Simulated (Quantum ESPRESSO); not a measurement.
Runs of Quantum ESPRESSO 7.5 on CsCaF3. It takes space group Pm-3m (No. 221, cubic). The conventional cell has a = 4.521 Å, b = 4.521 Å, c = 4.521 Å, α = 90.00°, β = 90.00°, γ = 90.00°. Cs (site symmetry m-3m) is surrounded by 12 F at 3.20 Å. Ca (site symmetry m-3m) has 6 F at 2.26 Å as nearest neighbours. Around F (site symmetry 4/mmm) lie 2 Ca at 2.26 Å. The cell comes from a database or a generator and needn't be the stable form of this composition.

| task | level | potentials or basis | k mesh | cutoff (eV) | SCF threshold | form of the LDA correlation | symmetry | gap on the mesh (eV) | pressure (GPa) | V0 of scaled cells (Å³/atom) | B0 (GPa) |
| --- | --- | --- | --- | --- | --- | --- | --- | --- | --- | --- | --- |
| equation of state | PBEsol | GBRV 1.5 PBEsol | 6 × 6 × 6 | 612 | 1e-09 Ry | - | - | - | - | (b) | 53 |
| band structure | PBEsol | GBRV 1.5 PBEsol | 6 × 6 × 6 | 612 | 1e-09 Ry | - | - | 6.97 | (c) | - | - |
| band structure | r2SCAN | SG15 PBE 1.2 | 4 × 4 × 4 | 1197 | 1e-08 Ry | - | off | 7.97 | -0.3 | - | - |
| equation of state | PBE | SSSP 1.3 efficiency PBE | 6 × 6 × 6 | 748 | 1e-09 Ry | - | - | - | - | (a) | 47 |
| band structure | LDA | GBRV 1.5 LDA | 6 × 6 × 6 | 612 | 1e-09 Ry | PZ81 | - | 6.81 | -4.2 | - | - |
| band structure | PBE | SSSP 1.3 efficiency PBE | 6 × 6 × 6 | 748 | 1e-09 Ry | - | - | 7.17 | 1.9 | - | - |
| single point | PBE | SSSP 1.3 efficiency PBE | 6 × 6 × 6 | 748 | 1e-09 Ry | - | - | 7.17 | 1.9 | - | - |

Alike in all rows: no spin polarisation; cell as given; smearing fermi-dirac 0.05 eV.

Problem. Fill in the values left out.

Solution. (a) 19.19; (b) 18.12; (c) -1.0.

Caveats: spin-orbit coupling is left out, which moves the levels of the heavy elements (some runs); some levels on the path didn't converge (some runs); the potentials were made for another functional, which shifts forces and pressure (some runs).

A k mesh can miss the band edges, and the runs leave out spin-orbit coupling on Cs.

Wall-clock times with 5 atoms in the input: PBE single point, 36 s; PBEsol band structure, 73 s; LDA band structure, 82 s; PBE band structure, 1.9 min; PBEsol equation of state, 2.2 min; PBE equation of state, 3.1 min; r2SCAN band structure, 8.1 min. They ran on 2 MPI ranks of Intel Xeon 6975P-C (Granite Rapids). The times give a sense of scale, and aren't a controlled comparison. The hosts were shared with other jobs, which can slow a run.
